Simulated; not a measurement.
# HgI (I4/mmm): bands and what follows from them

What do the bands of HgI (I4/mmm) imply? The runs give effective masses and transport coefficients.

Program: an electronic-structure code. Level of theory: DFT PBE, scalar-relativistic, plane waves, PAW. These are calculated values, not measurements.

3 further runs of the same task are left out: 3 set aside as unsound or not needed.

**1. Starting point**

It takes space group I4/mmm (No. 139, tetragonal). The conventional cell has a = 4.885 Å, b = 4.885 Å, c = 11.778 Å, α = 90.00°, β = 90.00°, γ = 90.00°. Hg (site symmetry 4mm) has 1 Hg at 2.65 Å and 1 I at 2.79 Å as nearest neighbours. I (site symmetry 4mm) is surrounded by 1 Hg at 2.79 Å.

As a file:

```
Hg I
1.0
    -2.44244    2.44244    5.88875
     2.44244   -2.44244    5.88875
     2.44244    2.44244   -5.88875
Hg I
2 2
Direct
  0.11230 0.11230 0.00000
  0.88770 0.88770 0.00000
  0.34899 0.34899 0.00000
  0.65101 0.65101 0.00000
```

Origin of the cell: volume kept, shape and atoms relaxed. At PBE, an earlier run found 1.55 GPa for this cell of 35.130 Å³/atom (10×10×10 mesh), gap on the mesh 1.22 eV.

**2. Bands on a fine mesh**

Contents of input.yaml:

```yaml
crystal:
  lattice:
    - [-2.4424437279, 2.4424437279, 5.8887545564]
    - [2.4424437279, -2.4424437279, 5.8887545564]
    - [2.4424437279, 2.4424437279, -5.8887545564]
  atoms:
    - { symbol: Hg, position: [0.11229941, 0.11229941, 0.0] }
    - { symbol: Hg, position: [0.88770059, 0.88770059, 0.0] }
    - { symbol: I, position: [0.3489932641, 0.3489932641, 0.0] }
    - { symbol: I, position: [0.6510067359, 0.6510067359, 0.0] }
basis:
  ecutwfc: 420
  ecutrho_ratio: 4
kpoints:
  mp_grid: { grid: [10, 10, 10] }
hamiltonian:
  xc: pbe
scf:
  occupations: { method: gaussian, width: 0.05 }
output:
  forces: true
  stress: true
  eigenvalues: true
  eigenstates:
    nscf_kmesh: { grid: [14, 14, 14] }
    de_dk: true
    e_range: [-2.5, 3.720909814663]
  write_density: true
  write_potential: true
  elf: true
  volumetric_format: npy
```

Started as:

```sh
dft run input.yaml --threads 4 --pin off --max-ram 9216MiB --backend cpu --events-out ev --progress --plain --runs-dir out
```

Log:

```text
Warning: RAYON_NUM_THREADS=4 ignored (pool sized by the plan → 4); use --threads N
Engine: dft, x86_64-unknown-linux-gnu
Pseudopotentials: kind: paw
Pseudopotential: Hg, paw, valence charge 20, recommended cutoff 420 eV (normal), Hg.paw
Pseudopotential: I, paw, valence charge 17, recommended cutoff 420 eV (normal), I.paw
Functional definition: PBE
  parameter kappa = 0.804
  parameter beta = 0.06672455060314922
  exchange = pbe_x(kappa = kappa, mu = beta*pi^2/3)
  correlation = pbe_c(beta = beta)
Crystal: 4 atoms, lattice volume = 140.518 Å³
Basis set: ecut = 420 eV, 2751 PW (Γ), exchange–correlation on 96×96×96 points (8 copies of the dense FFT grid, shifted against one another)
Bands: 45, of which v1, the nominal top of the filled ones, is band 37 counted from 1 (36 counted from 0)
Symmetry: 16 space group operations
Space group: I4/mmm (ITA 139), of the structure as read, at distance tolerance 5.2e-5 Å
k-points: 102 of 1000
Non-local potential: Hg, projectors of the file, l = 0: 3, l = 1: 2, l = 2: 2, l = 3: 1
Non-local potential: I, projectors of the file, l = 0: 2, l = 1: 2, l = 2: 2, l = 3: 2
PAW form: soft (Blöchl's): semilocal exchange-correlation on the pseudo side does not see the compensation charge
PAW one-centre angular grid: Hg, 590 points (default); XC on 64 Gauss nodes
PAW one-centre angular grid: I, 590 points (default); XC on 64 Gauss nodes
Initial density: superposition of atomic densities (neutral atoms: chi_scale 0, normalization atom), corrected by the library's trained network
Initial wavefunctions: pseudopotential atomic-orbital guess
Functional: x = pbe(κ = 0.804, μ = 0.2195149727645171), c = pbe(β = 0.06672455060314922)
SCF iter   1: F=—  HF=-42653.700487 eV  |F-HF|=—  |Δ(HF+E_count)|=         —  Δρ=7.70e-4  dr2=9.64e-4  ethr=1.77e-3  ⟨swp⟩=8.3  Hψ=20178  notcnv=0  defer=50
preconditioner: auto → Resta (q_TF=auto, 2.452 Å⁻¹)  ε∞=4.3  [insulator: Δε(μ)=1.223 eV  Ē_g=10.660 eV  σ=0.050 eV  W_gap=1.00  n_scr=32 (ndim 8)  ℏωp=19.3 eV  f_vac=0.114  D(μ)=0.00/eV (n_scr^D=0)  ε∞_Penn≈4.3]
SCF iter   2: F=—  HF=-42653.702390 eV  |F-HF|=—  |Δ(HF+E_count)|=   1.90e-3  Δρ=4.66e-4  dr2=2.39e-4  ethr=1.30e-6  ⟨swp⟩=3.5  Hψ=11261  notcnv=0  defer=140
SCF iter   3: F=—  HF=-42653.702496 eV  |F-HF|=—  |Δ(HF+E_count)|=   1.06e-4  Δρ=2.56e-4  dr2=7.03e-5  ethr=3.23e-7  ⟨swp⟩=2.0  Hψ=5022  notcnv=0  defer=140
SCF iter   4: F=—  HF=-42653.702563 eV  |F-HF|=—  |Δ(HF+E_count)|=   6.72e-5  Δρ=3.29e-5  dr2=1.30e-6  ethr=9.49e-8  ⟨swp⟩=2.0  Hψ=6332  notcnv=0  defer=140
SCF iter   5: F=—  HF=-42653.702457 eV  |F-HF|=—  |Δ(HF+E_count)|=   1.07e-4  Δρ=1.21e-5  dr2=2.33e-7  ethr=1.75e-9  ⟨swp⟩=2.0  Hψ=7349  notcnv=0  defer=140
SCF iter   6: F=—  HF=-42653.702457 eV  |F-HF|=—  |Δ(HF+E_count)|=   2.96e-7  Δρ=3.78e-6  dr2=2.20e-8  ethr=3.15e-10  ⟨swp⟩=2.0  Hψ=6329  notcnv=0  defer=140
SCF iter   7: F=—  HF=-42653.702457 eV  |F-HF|=—  |Δ(HF+E_count)|=   1.99e-8  Δρ=1.04e-6  dr2=2.02e-9  ethr=2.98e-11  ⟨swp⟩=2.0  Hψ=6329  notcnv=0  defer=140
SCF iter   8: F=—  HF=-42653.702457 eV  |F-HF|=—  |Δ(HF+E_count)|=   1.44e-9  Δρ=3.74e-7  dr2=2.22e-10  ethr=2.73e-12  ⟨swp⟩=2.2  Hψ=6812  notcnv=0  defer=140
SCF iter   9: F=—  HF=-42653.702457 eV  |F-HF|=—  |Δ(HF+E_count)|=  2.04e-10  Δρ=9.59e-8  dr2=1.83e-11  ethr=1.00e-12  ⟨swp⟩=2.6  Hψ=7426  notcnv=0  defer=140
SCF iter  10: F=-42653.702457 eV  HF=-42653.702457 eV  |F-HF|=2.18e-11  |Δ(HF+E_count)|=  1.46e-11  Δρ=2.41e-8  dr2=8.24e-13  ethr=1.00e-12  ⟨swp⟩=12.8  Hψ=24403  notcnv=0
SCF 1 converged in 10 iterations: F = -42653.702457 eV  dr2 = 8.24e-13
NSCF: frozen V_eff on 244 k-points
SCF converged after 10 iterations
Free energy (F): -42653.702457 eV
Harris-Foulkes:  -42653.702457 eV  (|F-HF|=2.18e-11)
Internal energy: -42653.702457 eV  (E = F + TS)
E sigma→0 (E₀):  -42653.702457 eV
Fermi energy:    7.852593 eV
--- Per-component energies (eV) ---
  E_band       = -1735.921245
  E_kinetic    = 1584.869539
  E_local      = -10395.833613  (includes V_loc(G=0)·N_el)
  E_nonlocal   = -36.376373
  E_hartree    = 4803.870449
  E_xc         = -696.013774
  E_vxc        = -780.329268  (∫ρ·V_xc dr)
  E_paw        = -29521.317894  (= ΣΔE_a)
  E_vpaw       = -1715.994303  (= ΣTr[D̂ρ^β])
  E_aug_tail   = 0.001852  (compensation charges beyond the density's cutoff)
  E_ewald      = -8392.902643
  E_smearing   = -0.000000  (= −TS)
  E_closure    = 0.000000  (closes the sum)
  Σ components = -42653.702457   (vs F -42653.702457, Δ=0.00e0)
--- Forces (eV/Å), atoms counted from 1 ---
  atom   1  Hg     0.00000000    -0.00000000    -0.00483008
  atom   2  Hg     0.00000000    -0.00000000     0.00483008
  atom   3  I     -0.00000000     0.00000000     0.00248184
  atom   4  I      0.00000000    -0.00000000    -0.00248184
  max |Σ_I F_I| component: 4.34e-18 eV/Å
--- Stress (GPa, compression-positive) ---
        1.569017      -0.000000       0.000000
       -0.000000       1.569017      -0.000000
        0.000000       0.000000       1.526250
  P = ⅓ Tr σ = 1.5548 GPa (15.548 kbar)
--- Band table (eV; the first three rows and the last of 102) ---
  k-point 0: bands = ["-106.5000", "-106.4951", "-55.0935", "-54.9824", "-54.9170", "-54.9170", "-54.9074", "-54.9074", "-36.9572", "-36.9536", "-36.9144", "-36.9144", "-36.9140", "-36.9140", "-36.7986", "-36.7981", "-36.7980", "-36.7979", "-5.0276", "-4.1839", "0.1810", "1.1290", "1.1290", "1.6424", "1.6461", "1.7892", "1.8346", "1.9084", "1.9084", "2.2830", "4.0271", "4.3176", "4.4314", "5.6852", "5.6852", "6.1787", "6.1787", "10.0692", "12.3058", "12.3058", "13.0913", "13.7168", "14.0091", "15.7000", "15.7000"]
  k-point 1: bands = ["-106.5000", "-106.4951", "-55.0935", "-54.9824", "-54.9170", "-54.9170", "-54.9074", "-54.9074", "-36.9572", "-36.9536", "-36.9144", "-36.9144", "-36.9140", "-36.9139", "-36.7986", "-36.7981", "-36.7980", "-36.7979", "-4.9916", "-4.1952", "0.1843", "1.1143", "1.1273", "1.6232", "1.6527", "1.7892", "1.7964", "1.9077", "1.9425", "2.2555", "3.8035", "4.2568", "4.3416", "5.6050", "6.0988", "6.1260", "6.5648", "10.0856", "11.4899", "12.0735", "13.2720", "13.8336", "14.5625", "14.7191", "15.9022"]
  k-point 2: bands = ["-106.5000", "-106.4951", "-55.0935", "-54.9824", "-54.9171", "-54.9171", "-54.9074", "-54.9074", "-36.9572", "-36.9536", "-36.9145", "-36.9143", "-36.9140", "-36.9138", "-36.7985", "-36.7982", "-36.7980", "-36.7979", "-4.8984", "-4.2294", "0.1916", "1.0774", "1.1233", "1.5902", "1.6716", "1.7572", "1.7918", "1.9047", "1.9900", "2.2025", "3.4381", "4.1008", "4.5405", "5.4036", "5.9790", "6.7715", "6.8173", "10.1611", "10.9454", "11.8130", "13.2431", "13.4386", "13.7668", "15.7399", "15.7540"]
  k-point 101: bands = ["-106.5000", "-106.4951", "-55.0935", "-54.9824", "-54.9171", "-54.9171", "-54.9074", "-54.9074", "-36.9574", "-36.9534", "-36.9148", "-36.9148", "-36.9135", "-36.9135", "-36.7986", "-36.7981", "-36.7981", "-36.7979", "-4.7060", "-4.5342", "0.1820", "1.0574", "1.0574", "1.6138", "1.6734", "1.8025", "1.8222", "1.8389", "2.0626", "2.0626", "3.1661", "5.0374", "5.1517", "5.1517", "6.3342", "6.6293", "6.6293", "9.3648", "11.5391", "12.5784", "13.7723", "13.7723", "14.6050", "14.6050", "15.0206"]
--- Fermi surface from the table of eigenstates not read: on its mesh, or on one of the eight of every second point, the electrons fill whole bands (an insulator's do; a metal wants a denser output.eigenstates.nscf_kmesh) ---
```

Wall time 13 s (4 threads of Intel Xeon 6975P-C (Granite Rapids), shared host); peak memory 1.2 GiB.

Read off: volume 35.130 Å³/atom, pressure 1.55 GPa, gap on the mesh 1.22 eV.

Axes a, b and c in the maps are those of this run's conventional cell (a, b, c = 4.885, 4.885, 11.778 Å).

Density in a lattice plane of the grid's cell (edges 4.88 and 11.78 Å, at 0.000 of the third edge), which holds Hg and I.

Ten even steps from ' ' (0.01 e/Å³) to '@' (18.80 e/Å³):
```
..                  
%%==              ==
++::              ::
                    
                    
::                  
@@==              ==
::                  
                    
                    
                    
::                  
@@==              ==
::                  
                    
                    
++::              ::
%%==              ==
..                  
                    
```
Columns run along the first of these edges and rows up along the second, over one cell in 10 and 20 even steps from the bottom left corner. Atoms in the plane (fractional): Hg at (0.00, 0.11), Hg at (0.00, 0.89), I at (0.00, 0.35), I at (0.00, 0.65).

ELF in the same plane.

Values, 12 rows by 6 columns:
```
0.63 0.43 0.13 0.01 0.13 0.43
0.49 0.33 0.07 0.02 0.07 0.33
0.62 0.55 0.10 0.01 0.10 0.55
0.48 0.62 0.57 0.02 0.57 0.62
0.61 0.71 0.36 0.01 0.36 0.71
0.11 0.07 0.02 0.00 0.02 0.07
0.61 0.71 0.36 0.01 0.36 0.71
0.48 0.62 0.57 0.02 0.57 0.62
0.62 0.55 0.10 0.01 0.10 0.55
0.49 0.33 0.07 0.02 0.07 0.33
0.63 0.43 0.13 0.01 0.13 0.43
0.33 0.31 0.09 0.00 0.09 0.31
```
Columns run along the first of these edges and rows up along the second, over one cell in 6 and 12 even steps from the bottom left corner. Atoms in the plane (fractional): Hg at (0.00, 0.11), Hg at (0.00, 0.89), I at (0.00, 0.35), I at (0.00, 0.65).

Both are smooth fields of the valence electrons: close to the nuclei they are not physical.

The highest ELF values outside the cores: 0.79 beside I, off the lines to its neighbours, 1.3 Å from I; 0.62 on the I–Hg line, 1.2 Å from I.

**3. Levels about the band edges**

Contents of input.yaml:

```yaml
crystal:
  lattice:
    - [-2.4424437279, 2.4424437279, 5.8887545564]
    - [2.4424437279, -2.4424437279, 5.8887545564]
    - [2.4424437279, 2.4424437279, -5.8887545564]
  atoms:
    - { symbol: Hg, position: [0.11229941, 0.11229941, 0.0] }
    - { symbol: Hg, position: [0.88770059, 0.88770059, 0.0] }
    - { symbol: I, position: [0.3489932641, 0.3489932641, 0.0] }
    - { symbol: I, position: [0.6510067359, 0.6510067359, 0.0] }
basis:
  ecutwfc: 420
  ecutrho_ratio: 4
kpoints:
  mp_grid: { grid: [10, 10, 10] }
hamiltonian:
  xc: pbe
scf:
  occupations: { method: gaussian, width: 0.05 }
output:
  forces: true
  stress: true
  eigenvalues: true
  eigenstates:
    kpoints:
      - [0.214285714, -0.214285714, 0.214285714]
      - [0.20962099, -0.20962099, 0.218950438]
      - [0.218950438, -0.218950438, 0.20962099]
      - [0.218950438, -0.218950438, 0.218950438]
      - [0.20962099, -0.20962099, 0.20962099]
      - [0.225532407, -0.203039022, 0.203039022]
      - [0.203039022, -0.225532407, 0.225532407]
      - [0.214285714, -0.214285714, 0.22088263]
      - [0.214285714, -0.214285714, 0.207688798]
      - [0.218939869, -0.203034644, 0.209631559]
      - [0.209631559, -0.225536785, 0.218939869]
      - [0.225536785, -0.209631559, 0.209631559]
      - [0.203034644, -0.218939869, 0.218939869]
      - [0.220778995, -0.207792433, 0.213178792]
      - [0.207792433, -0.220778995, 0.215392636]
      - [0.285714286, 0.285714286, -0.285714286]
      - [0.281049562, 0.29037901, -0.281049562]
      - [0.29037901, 0.281049562, -0.29037901]
      - [0.29037901, 0.281049562, -0.281049562]
      - [0.281049562, 0.29037901, -0.29037901]
      - [0.296960978, 0.296960978, -0.296960978]
      - [0.274467593, 0.274467593, -0.274467593]
      - [0.285714286, 0.285714286, -0.27911737]
      - [0.285714286, 0.285714286, -0.292311202]
      - [0.290368441, 0.296965356, -0.290368441]
      - [0.281060131, 0.274463215, -0.281060131]
      - [0.296965356, 0.290368441, -0.290368441]
      - [0.274463215, 0.281060131, -0.281060131]
      - [0.292207567, 0.292207567, -0.286821208]
      - [0.279221005, 0.279221005, -0.284607364]
    de_dk: true
    e_range: [-1.221902996048, 1.237215581827]
```

Started as:

```sh
dft run input.yaml --threads 4 --pin off --max-ram 9216MiB --backend cpu --events-out ev --progress --plain --runs-dir out
```

Log:

```text
Warning: RAYON_NUM_THREADS=4 ignored (pool sized by the plan → 4); use --threads N
[... 9 set-up lines as earlier in the session ...]
Crystal: 4 atoms, lattice volume = 140.518 Å³
Basis set: ecut = 420 eV, 2751 PW (Γ), exchange–correlation on 96×96×96 points (8 copies of the dense FFT grid, shifted against one another)
Bands: 45, of which v1, the nominal top of the filled ones, is band 37 counted from 1 (36 counted from 0)
[... 2 set-up lines as earlier in the session ...]
k-points: 102 of 1000
[... 8 set-up lines as earlier in the session ...]
SCF iter   1: F=—  HF=-42653.700487 eV  |F-HF|=—  |Δ(HF+E_count)|=         —  Δρ=7.70e-4  dr2=9.64e-4  ethr=1.77e-3  ⟨swp⟩=8.3  Hψ=20178  notcnv=0  defer=50
preconditioner: auto → Resta (q_TF=auto, 2.452 Å⁻¹)  ε∞=4.3  [insulator: Δε(μ)=1.223 eV  Ē_g=10.660 eV  σ=0.050 eV  W_gap=1.00  n_scr=32 (ndim 8)  ℏωp=19.3 eV  f_vac=0.114  D(μ)=0.00/eV (n_scr^D=0)  ε∞_Penn≈4.3]
SCF iter   2: F=—  HF=-42653.702390 eV  |F-HF|=—  |Δ(HF+E_count)|=   1.90e-3  Δρ=4.66e-4  dr2=2.39e-4  ethr=1.30e-6  ⟨swp⟩=3.5  Hψ=11261  notcnv=0  defer=140
SCF iter   3: F=—  HF=-42653.702496 eV  |F-HF|=—  |Δ(HF+E_count)|=   1.06e-4  Δρ=2.56e-4  dr2=7.03e-5  ethr=3.23e-7  ⟨swp⟩=2.0  Hψ=5022  notcnv=0  defer=140
SCF iter   4: F=—  HF=-42653.702563 eV  |F-HF|=—  |Δ(HF+E_count)|=   6.72e-5  Δρ=3.29e-5  dr2=1.30e-6  ethr=9.49e-8  ⟨swp⟩=2.0  Hψ=6332  notcnv=0  defer=140
SCF iter   5: F=—  HF=-42653.702457 eV  |F-HF|=—  |Δ(HF+E_count)|=   1.07e-4  Δρ=1.21e-5  dr2=2.33e-7  ethr=1.75e-9  ⟨swp⟩=2.0  Hψ=7349  notcnv=0  defer=140
SCF iter   6: F=—  HF=-42653.702457 eV  |F-HF|=—  |Δ(HF+E_count)|=   2.96e-7  Δρ=3.78e-6  dr2=2.20e-8  ethr=3.15e-10  ⟨swp⟩=2.0  Hψ=6329  notcnv=0  defer=140
SCF iter   7: F=—  HF=-42653.702457 eV  |F-HF|=—  |Δ(HF+E_count)|=   1.99e-8  Δρ=1.04e-6  dr2=2.02e-9  ethr=2.98e-11  ⟨swp⟩=2.0  Hψ=6329  notcnv=0  defer=140
SCF iter   8: F=—  HF=-42653.702457 eV  |F-HF|=—  |Δ(HF+E_count)|=   1.44e-9  Δρ=3.74e-7  dr2=2.22e-10  ethr=2.73e-12  ⟨swp⟩=2.2  Hψ=6812  notcnv=0  defer=140
SCF iter   9: F=—  HF=-42653.702457 eV  |F-HF|=—  |Δ(HF+E_count)|=  2.04e-10  Δρ=9.59e-8  dr2=1.83e-11  ethr=1.00e-12  ⟨swp⟩=2.6  Hψ=7426  notcnv=0  defer=140
SCF iter  10: F=-42653.702457 eV  HF=-42653.702457 eV  |F-HF|=2.18e-11  |Δ(HF+E_count)|=  1.46e-11  Δρ=2.41e-8  dr2=8.24e-13  ethr=1.00e-12  ⟨swp⟩=12.8  Hψ=24403  notcnv=0
SCF 1 converged in 10 iterations: F = -42653.702457 eV  dr2 = 8.24e-13
NSCF: frozen V_eff on 30 k-points
SCF converged after 10 iterations
Free energy (F): -42653.702457 eV
Harris-Foulkes:  -42653.702457 eV  (|F-HF|=2.18e-11)
Internal energy: -42653.702457 eV  (E = F + TS)
E sigma→0 (E₀):  -42653.702457 eV
Fermi energy:    7.852593 eV
--- Per-component energies (eV) ---
  E_band       = -1735.921245
  E_kinetic    = 1584.869539
  E_local      = -10395.833613  (includes V_loc(G=0)·N_el)
  E_nonlocal   = -36.376373
  E_hartree    = 4803.870449
  E_xc         = -696.013774
  E_vxc        = -780.329268  (∫ρ·V_xc dr)
  E_paw        = -29521.317894  (= ΣΔE_a)
  E_vpaw       = -1715.994303  (= ΣTr[D̂ρ^β])
  E_aug_tail   = 0.001852  (compensation charges beyond the density's cutoff)
  E_ewald      = -8392.902643
  E_smearing   = -0.000000  (= −TS)
  E_closure    = 0.000000  (closes the sum)
  Σ components = -42653.702457   (vs F -42653.702457, Δ=0.00e0)
--- Forces (eV/Å), atoms counted from 1 ---
  atom   1  Hg     0.00000000    -0.00000000    -0.00483008
  atom   2  Hg     0.00000000    -0.00000000     0.00483008
  atom   3  I     -0.00000000     0.00000000     0.00248184
  atom   4  I      0.00000000    -0.00000000    -0.00248184
  max |Σ_I F_I| component: 4.34e-18 eV/Å
--- Stress (GPa, compression-positive) ---
        1.569017      -0.000000       0.000000
       -0.000000       1.569017      -0.000000
        0.000000       0.000000       1.526250
  P = ⅓ Tr σ = 1.5548 GPa (15.548 kbar)
--- Band table (eV; the first three rows and the last of 102) ---
  k-point 0: bands = ["-106.5000", "-106.4951", "-55.0935", "-54.9824", "-54.9170", "-54.9170", "-54.9074", "-54.9074", "-36.9572", "-36.9536", "-36.9144", "-36.9144", "-36.9140", "-36.9140", "-36.7986", "-36.7981", "-36.7980", "-36.7979", "-5.0276", "-4.1839", "0.1810", "1.1290", "1.1290", "1.6424", "1.6461", "1.7892", "1.8346", "1.9084", "1.9084", "2.2830", "4.0271", "4.3176", "4.4314", "5.6852", "5.6852", "6.1787", "6.1787", "10.0692", "12.3058", "12.3058", "13.0913", "13.7168", "14.0091", "15.7000", "15.7000"]
  k-point 1: bands = ["-106.5000", "-106.4951", "-55.0935", "-54.9824", "-54.9170", "-54.9170", "-54.9074", "-54.9074", "-36.9572", "-36.9536", "-36.9144", "-36.9144", "-36.9140", "-36.9139", "-36.7986", "-36.7981", "-36.7980", "-36.7979", "-4.9916", "-4.1952", "0.1843", "1.1143", "1.1273", "1.6232", "1.6527", "1.7892", "1.7964", "1.9077", "1.9425", "2.2555", "3.8035", "4.2568", "4.3416", "5.6050", "6.0988", "6.1260", "6.5648", "10.0856", "11.4899", "12.0735", "13.2720", "13.8336", "14.5625", "14.7191", "15.9022"]
  k-point 2: bands = ["-106.5000", "-106.4951", "-55.0935", "-54.9824", "-54.9171", "-54.9171", "-54.9074", "-54.9074", "-36.9572", "-36.9536", "-36.9145", "-36.9143", "-36.9140", "-36.9138", "-36.7985", "-36.7982", "-36.7980", "-36.7979", "-4.8984", "-4.2294", "0.1916", "1.0774", "1.1233", "1.5902", "1.6716", "1.7572", "1.7918", "1.9047", "1.9900", "2.2025", "3.4381", "4.1008", "4.5405", "5.4036", "5.9790", "6.7715", "6.8173", "10.1611", "10.9454", "11.8130", "13.2431", "13.4386", "13.7668", "15.7399", "15.7540"]
  k-point 101: bands = ["-106.5000", "-106.4951", "-55.0935", "-54.9824", "-54.9171", "-54.9171", "-54.9074", "-54.9074", "-36.9574", "-36.9534", "-36.9148", "-36.9148", "-36.9135", "-36.9135", "-36.7986", "-36.7981", "-36.7981", "-36.7979", "-4.7060", "-4.5342", "0.1820", "1.0574", "1.0574", "1.6138", "1.6734", "1.8025", "1.8222", "1.8389", "2.0626", "2.0626", "3.1661", "5.0374", "5.1517", "5.1517", "6.3342", "6.6293", "6.6293", "9.3648", "11.5391", "12.5784", "13.7723", "13.7723", "14.6050", "14.6050", "15.0206"]
```

It took 6.6 s on 4 threads of Intel Xeon 6975P-C (Granite Rapids), shared host; peak memory 0.81 GiB.

In short: volume 35.130 Å³/atom, pressure 1.55 GPa, gap on the mesh 1.22 eV.

(Continued in part 2 of 2.)
